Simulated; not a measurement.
# Calculated with an electronic-structure code: NaBF4, relaxation

The input file (plane waves):

```yaml
crystal:
  lattice:
    - [3.44129, 3.151915, 0.0]
    - [3.44129, -3.151915, 0.0]
    - [0.0, 0.0, -6.837077]
  atoms:
    - { symbol: Na, position: [0.6552, 0.3448, 0.75] }
    - { symbol: Na, position: [0.3448, 0.6552, 0.25] }
    - { symbol: B, position: [0.1608, 0.8392, 0.75] }
    - { symbol: B, position: [0.8392, 0.1608, 0.25] }
    - { symbol: F, position: [0.292, 0.708, 0.9154] }
    - { symbol: F, position: [0.708, 0.292, 0.4154] }
    - { symbol: F, position: [0.708, 0.292, 0.0846] }
    - { symbol: F, position: [0.292, 0.708, 0.5846] }
    - { symbol: F, position: [0.1956, 0.1332, 0.75] }
    - { symbol: F, position: [0.8044, 0.8668, 0.25] }
    - { symbol: F, position: [0.1332, 0.1956, 0.25] }
    - { symbol: F, position: [0.8668, 0.8044, 0.75] }
  symmetry: { tolerance: 0.0003 }
kpoints:
  mp_grid: { grid: [5, 5, 3], shift: [0, 0, 0] }
magnetization:
  spin_polarized: false
scf:
  occupations: { method: fermi_dirac }
  lower_state_search: "off"
hamiltonian:
  pseudopotentials: { kind: paw }
  xc: pbe
basis:
  ecutwfc: 420
  fft_grid_basis: typed
relax:
  max_steps: 60
  cell: { p_target: 0.0 }
output:
  forces: true
  stress: true
  eigenvalues: true
  bader: true
  populations: true
  elf: true
  write_potential: true
  volumetric_format: npy
  dos:
    e_range: [-12, 8]
    de: 0.05
    projected: { site_lists: { B: [B], F: [F], Na: [Na] } }
  write_density: true
checkpoint:
  read: saved_state
```

The command:

```bash
dft run input.yaml --threads 2 --pin off --max-ram 3584MiB --backend cpu --events-out ev --progress --plain --runs-dir out
```

Origin of the cell: a database entry, scaled a little.

The smearing width isn't typed, so it takes its default of 0.1 eV.

The saved state is a converged single point of the same cell.

Steps («new basis» is an SCF on plane waves selected anew at the same cell):

```
step  ΔF (meV/atom)  max force component (eV/Å)  P (GPa)  volume (Å³)  SCF iterations   step was
   1            0.0                       0.530     3.04       148.32               5   accepted
   2           -2.3                       0.223     1.29       150.58               5   accepted
   3           -2.5                       0.009     0.04       152.12               5   accepted
   4           -2.5                       0.011     0.00       152.15               5   accepted
   5           -2.5                       0.004     0.00       152.17               5   accepted
   6           -4.1                       0.004     0.25       152.17               6  new basis
   7           -3.6                       0.020     0.05       153.72               6   accepted
   8           -3.7                       0.011     0.00       153.56               5   accepted
   9           -3.7                       0.004     0.00       153.56               4   accepted
  10           -4.2                       0.004     0.03       153.56               5  new basis
```

Step 1, with forces in eV/Å:

```xyz
12
Lattice="3.441 3.152 0.000 3.441 -3.152 0.000 0.000 0.000 -6.837" Properties=species:S:1:pos:R:3:forces:R:3 pbc="T T T" step=1
Na    3.441    0.978   -5.128    0.000    0.003    0.000
Na    3.441   -0.978   -1.709    0.000   -0.003    0.000
B     3.441   -2.138   -5.128    0.000   -0.014    0.000
B     3.441    2.138   -1.709    0.000    0.014    0.000
F     3.441   -1.311   -6.259    0.000    0.305   -0.453
F     3.441    1.311   -2.840    0.000   -0.305   -0.453
F     3.441    1.311   -0.578    0.000   -0.305    0.453
F     3.441   -1.311   -3.997    0.000    0.305    0.453
F     1.131    0.197   -5.128    0.530   -0.308    0.000
F     5.751   -0.197   -1.709   -0.530    0.308    0.000
F     1.131   -0.197   -1.709    0.530    0.308    0.000
F     5.751    0.197   -5.128   -0.530   -0.308    0.000
```

Step 2, with forces in eV/Å:

```xyz
12
Lattice="3.461 3.164 0.000 3.461 -3.164 0.000 0.000 0.000 -6.875" Properties=species:S:1:pos:R:3:forces:R:3 pbc="T T T" step=2
Na    3.461    0.984   -5.157    0.000    0.001    0.000
Na    3.461   -0.984   -1.719    0.000   -0.001    0.000
B     3.461   -2.143   -5.157    0.000   -0.011    0.000
B     3.461    2.143   -1.719    0.000    0.011    0.000
F     3.461   -1.313   -6.295    0.000    0.131   -0.187
F     3.461    1.313   -2.857    0.000   -0.131   -0.187
F     3.461    1.313   -0.580    0.000   -0.131    0.187
F     3.461   -1.313   -4.018    0.000    0.131    0.187
F     1.141    0.202   -5.157    0.223   -0.134    0.000
F     5.780   -0.202   -1.719   -0.223    0.134    0.000
F     1.141   -0.202   -1.719    0.223    0.134    0.000
F     5.780    0.202   -5.157   -0.223   -0.134    0.000
```

Step 6, with forces in eV/Å:

```xyz
12
Lattice="3.470 3.167 0.000 3.470 -3.167 0.000 0.000 0.000 -6.925" Properties=species:S:1:pos:R:3:forces:R:3 pbc="T T T" step=6
Na    3.470    0.986   -5.194    0.000    0.000    0.000
Na    3.470   -0.986   -1.731    0.000    0.000    0.000
B     3.470   -2.146   -5.194    0.000   -0.002    0.000
B     3.470    2.146   -1.731    0.000    0.002    0.000
F     3.470   -1.313   -6.339    0.000    0.001    0.003
F     3.470    1.313   -2.876    0.000   -0.001    0.003
F     3.470    1.313   -0.587    0.000   -0.001   -0.003
F     3.470   -1.313   -4.049    0.000    0.001   -0.003
F     1.147    0.199   -5.194    0.004   -0.002    0.000
F     5.792   -0.199   -1.731   -0.004    0.002    0.000
F     1.147   -0.199   -1.731    0.004    0.002    0.000
F     5.792    0.199   -5.194   -0.004   -0.002    0.000
```

Step 7, with forces in eV/Å:

```xyz
12
Lattice="3.484 3.174 0.000 3.484 -3.174 0.000 0.000 0.000 -6.950" Properties=species:S:1:pos:R:3:forces:R:3 pbc="T T T" step=7
Na    3.484    0.991   -5.212    0.000   -0.002    0.000
Na    3.484   -0.991   -1.737    0.000    0.002    0.000
B     3.484   -2.149   -5.212    0.000   -0.017    0.000
B     3.484    2.149   -1.737    0.000    0.017    0.000
F     3.484   -1.316   -6.357    0.000    0.020   -0.019
F     3.484    1.316   -2.882    0.000   -0.020   -0.019
F     3.484    1.316   -0.593    0.000   -0.020    0.019
F     3.484   -1.316   -4.068    0.000    0.020    0.019
F     1.147    0.204   -5.212    0.019   -0.007    0.000
F     5.820   -0.204   -1.737   -0.019    0.007    0.000
F     1.147   -0.204   -1.737    0.019    0.007    0.000
F     5.820    0.204   -5.212   -0.019   -0.007    0.000
```

Step 10, with forces in eV/Å:

```xyz
12
Lattice="3.482 3.172 0.000 3.482 -3.172 0.000 0.000 0.000 -6.952" Properties=species:S:1:pos:R:3:forces:R:3 pbc="T T T" step=10
Na    3.482    0.990   -5.214    0.000    0.000    0.000
Na    3.482   -0.990   -1.738    0.000    0.000    0.000
B     3.482   -2.146   -5.214    0.000   -0.004    0.000
B     3.482    2.146   -1.738    0.000    0.004    0.000
F     3.482   -1.312   -6.359    0.000    0.001   -0.001
F     3.482    1.312   -2.883    0.000   -0.001   -0.001
F     3.482    1.312   -0.593    0.000   -0.001    0.001
F     3.482   -1.312   -4.069    0.000    0.001    0.001
F     1.148    0.204   -5.214   -0.001    0.001    0.000
F     5.817   -0.204   -1.738    0.001   -0.001    0.000
F     1.148   -0.204   -1.738   -0.001   -0.001    0.000
F     5.817    0.204   -5.214    0.001    0.001    0.000
```

* Free energy lowered by: 4.2 meV/atom
* Volume change: 3.53 %
* Final pressure: 0.03 GPa
* Relaxation steps listed: 10
* Formation energy (elements under the same functional, gases as molecules, uncorrected): -2.952 eV/atom

Caveats: the relaxation held the start's symmetry, so the end may be a saddle point.

It ran for 66 s on 2 threads of AMD EPYC 7B13 (Zen 3), on a shared host, peak memory 0.55 GiB, from a saved density.
